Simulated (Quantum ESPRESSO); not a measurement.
SiC (Moissanite 3C):

```
Si C
1.0
     0.00000    2.17900    2.17900
     2.17900    0.00000    2.17900
     2.17900    2.17900    0.00000
Si C
1 1
Direct
  0.00000 0.00000 0.00000
  0.75000 0.75000 0.75000
```

Base run:

- Program: Quantum ESPRESSO 7.5
- Functional: PBE
- Potentials or basis: PseudoDojo 0.4.1 SR PBE standard
- Cutoff: 1116 eV
- Density cutoff: 4463 eV
- k mesh: 6 × 6 × 6
- Occupations: fermi-dirac, width 0.05 eV
- Spin: no spin polarisation

Its results: band gap on the k mesh 1.36 eV, indirect (least direct gap 4.55 eV); pressure 3.3 GPa.

Problem. The run is repeated on the same cell with these changes: potentials or basis from PseudoDojo 0.4.1 SR PBE standard to SG15 PBE 1.2; cutoff from 1116 eV to 1197 eV; density cutoff from 4463 eV to 4789 eV; k mesh from 6 × 6 × 6 to 4 × 4 × 4. What comes out?

Solution. Band gap on the k mesh 1.34 eV, indirect (least direct gap 4.51 eV); pressure 3.9 GPa.

Caveats: some runs use coarse meshes; the Wannier minimisation didn't converge (some runs).

Not every run made on this cell is shown here.

Timing: of two timed runs behind this (inputs of 2 atoms), the shorter took 2.1 s of wall time and the longer 74 s, on 1 to 2 threads or MPI ranks of Arm Neoverse V1 or Intel Xeon 6975P-C (Granite Rapids). Of these: PBE single point, 2.1 s on 2 MPI ranks. The hosts were shared, so the times are rough.
